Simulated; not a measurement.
The system is CrAgS2.

```
Ag Cr S
1.0
     1.74870    1.00961    6.82700
    -1.74870    1.00961    6.82700
     0.00000   -2.01922    6.82700
Ag Cr S
1 1 2
Direct
  0.84400 0.84400 0.84400
  0.00000 0.00000 0.00000
  0.26590 0.26590 0.26590
  0.72870 0.72870 0.72870
```

Base run:

```yaml
Program: an electronic-structure code
Functional: PBE
Potentials_or_basis: built-in PAW
Cutoff: "420 eV (not typed: the program's choice for these potentials)"
k_mesh: 5 × 5 × 5
Occupations: fermi-dirac, width 0.05 eV
Spin: collinear spin, ferromagnetic start
Starting_moments: "[0.0, 3.0, 0.0, 0.0] μB"
```

Its results: band gap on the k mesh 0.77 eV, indirect (least direct gap 0.95 eV); pressure 1.2 GPa; net moment 3.00 μB per cell; site moments Ag +0.01; Cr +2.67; S -0.02, -0.06 μB; largest force 0.553 eV/Å.

Task: The run is repeated on the same cell with these changes: potentials or basis from built-in PAW to PseudoDojo standard (PBE files); cutoff from 420 eV (not typed: the program's choice for these potentials) to 1279 eV; k mesh from 5 × 5 × 5 to 9 × 9 × 9. What comes out?

Result: Band gap on the k mesh 0.84 eV, indirect (least direct gap 0.91 eV); pressure 1.4 GPa; net moment 3.00 μB per cell; site moments Ag +0.00; Cr +2.70; S -0.03, -0.07 μB; largest force 0.522 eV/Å.

Caveats: a cell with one magnetic atom can't hold antiferromagnetic order, which such compounds often take; odd divisions of the mesh miss points on the zone boundary, where band edges often lie, so the gap on the mesh can be too wide (some runs).

A k mesh can miss the band edges.

Wall-clock times with 4 atoms in the input: PBE single point, 6.2 s; PBE band structure, 3.5 min. They ran on 2 threads of Arm Neoverse V1. Launch command: `dft run input.yaml --threads 2 --pin off --max-ram 5120MiB --backend cpu --events-out ev --progress --plain --runs-dir out`. This isn't a like-for-like benchmark. The hosts were shared with other jobs. The program was a development build.
